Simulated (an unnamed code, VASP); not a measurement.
**GeS in VASP and in the unnamed code**

The input INCAR:

```
SYSTEM = GeS
PREC     = Accurate       ! precision mode
ENCUT    = 520            ! plane-wave cutoff, eV
EDIFF    = 1E-7           ! SCF threshold, eV
ISMEAR   = -1             ! smearing method
SIGMA    = 0.05           ! smearing width, eV
LREAL    = .False.        ! projectors in reciprocal space
LASPH    = .True.         ! aspherical terms in the spheres
NELM     = 100            ! most SCF steps
ALGO     = Normal         ! electronic algorithm
ISIF     = 2              ! what is computed and relaxed
LWAVE    = .False.        ! write WAVECAR
LCHARG   = .False.        ! write CHGCAR
GGA      = PE             ! functional
NBANDS   = 28             ! bands
```

The input KPOINTS:

```
regular mesh
0
Gamma
  7 7 7
  0 0 0
```

Contents of POSCAR:

```
GeS
1.0
    1.9079790069     -5.4542724771      0.0000000000
    1.9079790069      5.4542724771      0.0000000000
    0.0000000000      0.0000000000      3.8095584916
Ge S
2 2
Direct
    0.1383001500      0.8616998500      0.2500000000
    0.8616998500      0.1383001500      0.7500000000
    0.3509032800      0.6490967200      0.2500000000
    0.6490967200      0.3509032800      0.7500000000
```

File input.yaml:

```yaml
crystal:
  lattice:
    - [1.9079790069, -5.4542724771, 0.0]
    - [1.9079790069, 5.4542724771, 0.0]
    - [0.0, 0.0, 3.8095584916]
  atoms:
    - { symbol: Ge, position: [0.13830015, 0.86169985, 0.25] }
    - { symbol: Ge, position: [0.86169985, 0.13830015, 0.75] }
    - { symbol: S, position: [0.35090328, 0.64909672, 0.25] }
    - { symbol: S, position: [0.64909672, 0.35090328, 0.75] }
hamiltonian:
  xc: pbe
  pseudopotentials: { kind: paw }
kpoints:
  mp_grid: { grid: [7, 7, 7] }
scf:
  occupations: { method: fermi_dirac, width: 0.05 }
output:
  forces: true
  stress: true
  eigenvalues: true
  write_density: true
  write_potential: true
  elf: true
  volumetric_format: npy
```

Change from the starting cell: volume scaled by 0.96.

Alike in both runs: task single point; functional PBE; k mesh 7 × 7 × 7; occupations fermi-dirac, width 0.05 eV; no spin polarisation.

|  | VASP | unnamed code |
| --- | --- | --- |
| version | VASP 6.6.1 | unnamed code |
| potentials or method | VASP PAW PBE potentials, release 64 (Ge_d, S) | unnamed-code PAW |
| plane-wave cutoff (eV) | 520 | 420 |
| valence electrons in the cell | 40 | 40 |

The unnamed code gave:

* gap on the k mesh at the Fermi level (eV): 0.64
* least direct gap on the mesh (eV): 1.30
* pressure (GPa): 4.5
* largest component of the traceless stress (GPa): 1.13
* rms of the force components (eV/Å): 0.300

**Question.** What did VASP give for the same quantities?

**Answer.** gap on the k mesh at the Fermi level (eV): 0.64; least direct gap on the mesh (eV): 1.29; pressure (GPa): 4.4; largest component of the traceless stress (GPa): 1.03; rms of the force components (eV/Å): 0.293.

Atom by atom the forces differ by 0.007 eV/Å (rms over components).

Caveats: an odd mesh through Γ misses points on the zone boundary, where band edges often lie (VASP); odd divisions of the mesh miss points on the zone boundary, where band edges often lie, so the gap on the mesh can be too wide (unnamed code).

Run times:

|  | VASP | unnamed code |
| --- | --- | --- |
| wall time | not given | 3.8 s |
| run on | 1 core | 2 threads |
| processor | AMD EPYC 7R43 (Zen 3) | Arm Neoverse V2 |
| launch command | `mpirun -np 1 vasp_std > vasp.out` | `dft run input.yaml --threads 2 --pin off --max-ram 5120MiB --backend cpu --events-out ev --progress --plain --runs-dir out` |

Each run was timed once on a host shared with other jobs, which can slow it. A run may also have computed things that aren't shown. The unnamed code was a development build.
